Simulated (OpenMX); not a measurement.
# TiRh (P1) in OpenMX: convergence with VNA

Aim: find how far VNA must go before the results for TiRh settle, at LDA. This setting moves, with any that are tied to it; all else stays.

All numbers are computed with OpenMX 3.8.5; they aren't measurements. Logs are shortened: lines on timing, memory, paths and dates and some standing lists are left out, and cuts for length are marked.

## 1. The cell of the first run

The typed cell holds 2 atoms: a = 3.115 Å, b = 3.115 Å, c = 3.115 Å, α = 90.00°, β = 90.00°, γ = 90.00°.

The cell comes from a database or a generator and needn't be the stable form of this composition.

The cell isn't the ideal one: atoms moved at random, drawn with an rms of 0.1 Å.

## 2. With VNA 1 3

TiRh.dat reads:

```
System.CurrrentDirectory             ./
System.Name                          TiRh
DATA.PATH                            ./DFT_DATA13
level.of.stdout                      1
level.of.fileout                     0
Species.Number                       2
<Definition.of.Atomic.Species
  Rh  Rh7.0-s3p2d1           Rh_CA13
  Ti  Ti7.0-s2p2d1           Ti_CA13
Definition.of.Atomic.Species>

Atoms.Number                         2
Atoms.SpeciesAndCoordinates.Unit     Ang
<Atoms.SpeciesAndCoordinates
    1  Rh    0.0488588282    0.0888642523    0.0011682008   7.500  7.500
    2  Ti    1.4838610535    1.5215020392    1.5657534836   6.000  6.000
Atoms.SpeciesAndCoordinates>

Atoms.UnitVectors.Unit               Ang
<Atoms.UnitVectors
     3.1152020000    0.0000000000    0.0000000000
     0.0000000000    3.1152020000    0.0000000000
     0.0000000000    0.0000000000    3.1152020000
Atoms.UnitVectors>

scf.XcType                           LDA
scf.SpinPolarization                 off
scf.ElectronicTemperature            580.226
scf.energycutoff                     400.0
scf.maxIter                          100
scf.EigenvalueSolver                 band
scf.Kgrid                            7 7 7
scf.Mixing.Type                      rmm-diisk
scf.Init.Mixing.Weight               0.05
scf.Min.Mixing.Weight                0.001
scf.Max.Mixing.Weight                0.3
scf.Mixing.History                   25
scf.Mixing.StartPulay                8
scf.criterion                        1.0e-8
scf.stress.tensor                    on
MD.Type                              nomd
scf.BufferL.VNA                      1
scf.RadialF.VNA                      3
```

Potentials or basis: OpenMX 2013 LDA set, Rh7.0-s3p2d1, Ti7.0-s2p2d1, grid cutoff 400 Ry.

Run with:

```
$ openmx TiRh.dat -nt 1 > TiRh.std
```

TiRh.out:

```text
Required cutoff energy (Ryd) for 3D-grids = 400.0000
      Used cutoff energy (Ryd) for 3D-grids = 369.0920, 369.0920, 369.0920
  Num. of grids of a-, b-, and c-axes = 36, 36, 36

  Num.Grid1.    36
  Num.Grid2.    36
  Num.Grid3.    36

  Cell_Volume =    204.011733605918 (Bohr^3)
  GridVol     =      0.004372679475 (Bohr^3)
  Cell vectors (bohr) of the grid cell (gtv)
    gtv_a =  0.163524393863,  0.000000000000,  0.000000000000
    gtv_b =  0.000000000000,  0.163524393863,  0.000000000000
    gtv_c =  0.000000000000,  0.000000000000,  0.163524393863
    |gtv_a| =  0.163524393863
    |gtv_b| =  0.163524393863
    |gtv_c| =  0.163524393863

***********************************************************

***********************************************************
                  SCF history at MD= 1
***********************************************************

   SCF=   1  NormRD=  1.000000000000  Uele= -31.125788049637
   SCF=   2  NormRD=  2.644747086441  Uele= -31.269703313148
   SCF=   3  NormRD=  2.611552318761  Uele= -31.282653517591
   SCF=   4  NormRD=  1.812803380530  Uele= -31.803664821024
   SCF=   5  NormRD=  1.833575207770  Uele= -31.909027500969
   SCF=   6  NormRD=  1.050559531048  Uele= -32.097570662325
   SCF=   7  NormRD=  0.936159901551  Uele= -32.102205191183
   SCF=   8  NormRD=  0.848419821518  Uele= -32.267974330355
   SCF=   9  NormRD=  0.863612289915  Uele= -32.211228265984
   SCF=  10  NormRD=  0.099403876683  Uele= -32.276384967101
   SCF=  11  NormRD=  0.013146427746  Uele= -32.278184674205
[... 168 lines left out ...]
   sum over m      0.022118907  0.022118907   0.044237813   0.000000000
   sum over m+mul  1.120496253  1.120496253   2.240992506   0.000000000
  px          0    1.003700413  1.003700413   2.007400827   0.000000000
  py          0    1.003703334  1.003703334   2.007406669   0.000000000
  pz          0    1.003645592  1.003645592   2.007291185   0.000000000
   sum over m      3.011049340  3.011049340   6.022098681   0.000000000
  px          1   -0.021098462 -0.021098462  -0.042196923   0.000000000
  py          1   -0.020859767 -0.020859767  -0.041719533   0.000000000
  pz          1   -0.014351382 -0.014351382  -0.028702763   0.000000000
   sum over m     -0.056309610 -0.056309610  -0.112619219   0.000000000
   sum over m+mul  2.954739731  2.954739731   5.909479461   0.000000000
  d3z^2-r^2   0    0.604904684  0.604904684   1.209809368   0.000000000
  dx^2-y^2    0    0.607778314  0.607778314   1.215556628   0.000000000
  dxy         0    0.801831349  0.801831349   1.603662699   0.000000000
  dxz         0    0.802706281  0.802706281   1.605412563   0.000000000
  dyz         0    0.802986303  0.802986303   1.605972605   0.000000000
   sum over m      3.620206931  3.620206931   7.240413863   0.000000000
   sum over m+mul  3.620206931  3.620206931   7.240413863   0.000000000

    2   Ti          Up spin      Down spin     Sum           Diff
            multiple
  s           0    0.999914236  0.999914236   1.999828473   0.000000000
   sum over m      0.999914236  0.999914236   1.999828473   0.000000000
  s           1    0.455640858  0.455640858   0.911281716   0.000000000
   sum over m      0.455640858  0.455640858   0.911281716   0.000000000
   sum over m+mul  1.455555094  1.455555094   2.911110188   0.000000000
  px          0    0.996070259  0.996070259   1.992140518   0.000000000
  py          0    0.996069362  0.996069362   1.992138724   0.000000000
  pz          0    0.996055012  0.996055012   1.992110024   0.000000000
   sum over m      2.988194633  2.988194633   5.976389266   0.000000000
  px          1    0.137365599  0.137365599   0.274731199   0.000000000
  py          1    0.136139222  0.136139222   0.272278444   0.000000000
  pz          1    0.148178428  0.148178428   0.296356857   0.000000000
   sum over m      0.421683250  0.421683250   0.843366500   0.000000000
   sum over m+mul  3.409877883  3.409877883   6.819755766   0.000000000
  d3z^2-r^2   0    0.151366843  0.151366843   0.302733685   0.000000000
  dx^2-y^2    0    0.153247758  0.153247758   0.306495515   0.000000000
  dxy         0    0.210355431  0.210355431   0.420710862   0.000000000
  dxz         0    0.212087233  0.212087233   0.424174465   0.000000000
  dyz         0    0.212066844  0.212066844   0.424133688   0.000000000
   sum over m      0.939124108  0.939124108   1.878248216   0.000000000
   sum over m+mul  0.939124108  0.939124108   1.878248216   0.000000000

***********************************************************
       xyz-coordinates (Ang) and forces (Hartree/Bohr)
***********************************************************

<coordinates.forces
  2
    1    Rh     0.04886   0.08886   0.00117  -0.309233710944 -0.313277858308  0.018647622596
    2    Ti     1.48386   1.52150   1.56575   0.310035767843  0.314060859492 -0.018486840763
coordinates.forces>

***********************************************************
       Fractional coordinates of the final structure
***********************************************************

     1     Rh     0.01568400001027   0.02852600001541   0.00037500001605
     2     Ti     0.47632900001348   0.48841199999230   0.50261699998909
```

TiRh.std:

```text
*******************************************************
 Welcome to OpenMX   Ver. 3.8.5
 Copyright (C), 2002-2014, T. Ozaki
 OpenMX comes with ABSOLUTELY NO WARRANTY.
 This is free software, and you are welcome to
 redistribute it under the constitution of the GNU-GPL.
*******************************************************
[... 216 lines left out ...]
  Uzs   =       0.000000000000
  Uzo   =       0.000000000000
  Uef   =       0.000000000000
  UvdW  =       0.000000000000
  Utot  =    -146.184601484562

*******************************************************
             MD or geometry opt. at MD = 1
*******************************************************

outputting data on grids to files...

The calculation was normally finished.
```

It took 1.8 min on 1 thread of Intel Xeon Platinum 8175M at 2.50GHz (Skylake/Cascade Lake), shared host; peak memory 0.46 GiB.

Results:

```
Free energy            : -3977.8957 eV
Pressure               : -2504.5 GPa
Largest force          : 22.713 eV/Å
Band gap on the k mesh : none (metal or under the smearing width)
Mulliken charges       : Rh -0.39; Ti +0.39 e
```

## 3. With VNA 2 4

TiRh.dat: that of step 2 with these lines changed.

```diff
@@ -41,3 +41,3 @@
 MD.Type                              nomd
-scf.BufferL.VNA                      1
-scf.RadialF.VNA                      3
+scf.BufferL.VNA                      2
+scf.RadialF.VNA                      4
```

Potentials or basis: OpenMX 2013 LDA set, Rh7.0-s3p2d1, Ti7.0-s2p2d1, grid cutoff 400 Ry.

Run with:

```
$ openmx TiRh.dat -nt 1 > TiRh.std
```

Run time: 95 s. Hardware: 1 thread of Intel Xeon Platinum 8175M at 2.50GHz (Skylake/Cascade Lake), shared host; peak memory 0.46 GiB.

Results:

```yaml
Free_energy: -3900.8385 eV
Pressure: -34.2 GPa
Largest_force: 0.714 eV/Å
Band_gap_on_the_k_mesh: none (metal or under the smearing width)
Mulliken_charges: Rh -0.20; Ti +0.20 e
```

## 4. With VNA 3 6

TiRh.dat: that of step 3 with these lines changed.

```diff
@@ -41,3 +41,3 @@
 MD.Type                              nomd
-scf.BufferL.VNA                      2
-scf.RadialF.VNA                      4
+scf.BufferL.VNA                      3
+scf.RadialF.VNA                      6
```

Run with:

```
$ openmx TiRh.dat -nt 1 > TiRh.std
```

Wall time 1.8 min (1 thread of Intel Xeon Platinum 8175M at 2.50GHz (Skylake/Cascade Lake), shared host); peak memory 0.48 GiB.

Results:

- Free energy: -3900.7690 eV
- Pressure: -8.2 GPa
- Largest force: 0.807 eV/Å
- Band gap on the k mesh: none (metal or under the smearing width)
- Mulliken charges: Rh -0.13; Ti +0.13 e

## 5. With VNA 4 8

TiRh.dat: that of step 4 with these lines changed.

```diff
@@ -41,3 +41,3 @@
 MD.Type                              nomd
-scf.BufferL.VNA                      3
-scf.RadialF.VNA                      6
+scf.BufferL.VNA                      4
+scf.RadialF.VNA                      8
```

Run with:

```
$ openmx TiRh.dat -nt 1 > TiRh.std
```

It took 2 min on 1 thread of Intel Xeon Platinum 8175M at 2.50GHz (Skylake/Cascade Lake), shared host; peak memory 0.5 GiB.

Results:

```yaml
Free_energy: -3900.8385 eV
Pressure: -9.6 GPa
Largest_force: 0.791 eV/Å
Band_gap_on_the_k_mesh: none (metal or under the smearing width)
Mulliken_charges: Rh -0.10; Ti +0.10 e
```

## 6. With VNA 5 10

TiRh.dat: that of step 5 with these lines changed.

```diff
@@ -41,3 +41,3 @@
 MD.Type                              nomd
-scf.BufferL.VNA                      4
-scf.RadialF.VNA                      8
+scf.BufferL.VNA                      5
+scf.RadialF.VNA                      10
```

Potentials or basis: OpenMX 2013 LDA set, Rh7.0-s3p2d1, Ti7.0-s2p2d1, grid cutoff 400 Ry.

Run with:

```
$ openmx TiRh.dat -nt 1 > TiRh.std
```

It took 2.4 min on 1 thread of Intel Xeon Platinum 8175M at 2.50GHz (Skylake/Cascade Lake), shared host; peak memory 0.51 GiB.

Results:

```
Free energy            : -3900.8353 eV
Pressure               : -9.8 GPa
Largest force          : 0.783 eV/Å
Band gap on the k mesh : none (metal or under the smearing width)
Mulliken charges       : Rh -0.08; Ti +0.08 e
```

## 7. With VNA 6 12

TiRh.dat: that of step 6 with these lines changed.

```diff
@@ -41,3 +41,3 @@
 MD.Type                              nomd
-scf.BufferL.VNA                      5
-scf.RadialF.VNA                      10
+scf.BufferL.VNA                      6
+scf.RadialF.VNA                      12
```

Run with:

```
$ openmx TiRh.dat -nt 1 > TiRh.std
```

Wall time 2.9 min (1 thread of Intel Xeon Platinum 8175M at 2.50GHz (Skylake/Cascade Lake), shared host); peak memory 0.55 GiB.

Results:

```yaml
Free_energy: -3900.7875 eV
Pressure: -9.0 GPa
Largest_force: 0.719 eV/Å
Band_gap_on_the_k_mesh: none (metal or under the smearing width)
Mulliken_charges: Rh -0.08; Ti +0.08 e
```

## 8. With VNA 6 16

TiRh.dat: that of step 7 with these lines changed.

```diff
@@ -42,2 +42,2 @@
 scf.BufferL.VNA                      6
-scf.RadialF.VNA                      12
+scf.RadialF.VNA                      16
```

Run with:

```
$ openmx TiRh.dat -nt 1 > TiRh.std
```

It took 3.4 min on 1 thread of Intel Xeon Platinum 8175M at 2.50GHz (Skylake/Cascade Lake), shared host; peak memory 0.61 GiB.

Results (log left out):

- Free energy: -3900.7934 eV
- Pressure: -9.0 GPa
- Largest force: 0.719 eV/Å
- Band gap on the k mesh: none (metal or under the smearing width)
- Mulliken charges: Rh -0.08; Ti +0.08 e

## 9. The series at a glance

```csv
VNA,"energy less the tightest run, at zero smearing (meV/atom)",pressure (GPa),largest force (eV/Å),SCF cycles,CPU time (s),peak memory (GiB)
1 3,-38557.68,-2504.50,22.713,18,110,0.46
2 4,-23.21,-34.23,0.714,17,95,0.46
3 6,11.98,-8.21,0.807,18,110,0.48
4 8,-22.60,-9.62,0.791,18,120,0.5
5 10,-21.01,-9.75,0.783,18,140,0.51
6 12,2.94,-9.04,0.719,18,170,0.55
6 16,0.00,-9.03,0.719,18,200,0.61
```

Against the tightest run, the pressure stays within 0.1 GPa from 6 12 on; the largest force stays within 0.005 eV/Å from 6 12 on. Not settled before the last step: the energy (to 1 meV/atom). The tightest run that finished is the yardstick and may itself not be fully converged.

Caveats: the transition metal has a single d function, too few for pressures, volumes and moments; the basis of atomic orbitals isn't converged, which shifts pressures, moduli and gaps.
